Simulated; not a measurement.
How long does this run take?

```yaml
crystal:
  lattice:
    - [4.979595, 0.0, 0.0]
    - [0.0, 8.128664, 0.0]
    - [0.0, 0.0, 11.432981]
  atoms:
    - { symbol: Sr, position: [0.511161, 0.040679, 0.162354] }
    - { symbol: Sr, position: [0.011161, 0.459321, 0.837646] }
    - { symbol: Sr, position: [0.988839, 0.959321, 0.662354] }
    - { symbol: Sr, position: [0.488839, 0.540679, 0.337646] }
    - { symbol: Al, position: [0.499613, 0.663716, 0.66128] }
    - { symbol: Al, position: [0.999613, 0.836284, 0.33872] }
    - { symbol: Al, position: [0.988897, 0.528284, 0.542812] }
    - { symbol: Al, position: [0.500387, 0.163716, 0.83872] }
    - { symbol: Al, position: [0.000387, 0.336284, 0.16128] }
    - { symbol: Al, position: [0.488897, 0.971716, 0.457188] }
    - { symbol: Al, position: [0.511103, 0.471716, 0.042812] }
    - { symbol: Al, position: [0.011103, 0.028284, 0.957188] }
    - { symbol: Si, position: [0.994241, 0.701681, 0.074567] }
    - { symbol: Si, position: [0.505759, 0.298319, 0.574567] }
    - { symbol: Si, position: [0.494241, 0.798319, 0.925433] }
    - { symbol: Si, position: [0.005759, 0.201681, 0.425433] }
    - { symbol: "N", position: [0.294155, 0.157387, 0.50666] }
    - { symbol: "N", position: [0.205845, 0.842613, 0.00666] }
    - { symbol: "N", position: [0.335462, 0.481814, 0.59361] }
    - { symbol: "N", position: [0.705845, 0.657387, 0.99334] }
    - { symbol: "N", position: [0.835462, 0.018186, 0.40639] }
    - { symbol: "N", position: [0.164538, 0.518186, 0.09361] }
    - { symbol: "N", position: [0.794155, 0.342613, 0.49334] }
    - { symbol: "N", position: [0.664538, 0.981814, 0.90639] }
    - { symbol: O, position: [0.648651, 0.368867, 0.167857] }
    - { symbol: O, position: [0.148651, 0.131133, 0.832143] }
    - { symbol: O, position: [0.351349, 0.868867, 0.332143] }
    - { symbol: O, position: [0.125397, 0.29131, 0.303793] }
    - { symbol: O, position: [0.874603, 0.79131, 0.196207] }
    - { symbol: O, position: [0.043852, 0.152151, 0.083333] }
    - { symbol: O, position: [0.543852, 0.347849, 0.916667] }
    - { symbol: O, position: [0.374603, 0.70869, 0.803793] }
    - { symbol: O, position: [0.956148, 0.652151, 0.416667] }
    - { symbol: O, position: [0.851349, 0.631133, 0.667857] }
    - { symbol: O, position: [0.456148, 0.847849, 0.583333] }
    - { symbol: O, position: [0.625397, 0.20869, 0.696207] }
kpoints:
  mp_grid: { grid: [5, 3, 2] }
scf:
  occupations: { method: fermi_dirac, width: 0.02 }
hamiltonian:
  xc: r2scan
  pseudopotentials: { kind: paw }
output:
  forces: true
  stress: true
  populations: true
  efg:
    quadrupole_moments_barn: { Sr: 0.305, Al: 0.1466, "N": 0.02044, O: -0.02558 }
    contact_densities: true
```

```sh
dft run input.yaml --threads 1 --pin off --max-ram 2560MiB --backend cpu --events-out ev --progress --plain --runs-dir out
```

It runs on 1 thread of Arm Neoverse V2 (aarch64; 32 cores open to the job, memory cap 2.5 GiB, no GPU), a shared host with a load of 0.8 a core.

Q: How much time and memory should be set aside?

A: About 4.3 min of wall time (4.3 min of CPU time) and 1.8 GiB. The run holds 192 valence electrons in 132 bands, about 11727 plane waves a k-point and 12 irreducible k-points, and took 8 SCF iterations. Times on a shared host vary by tens of per cent.
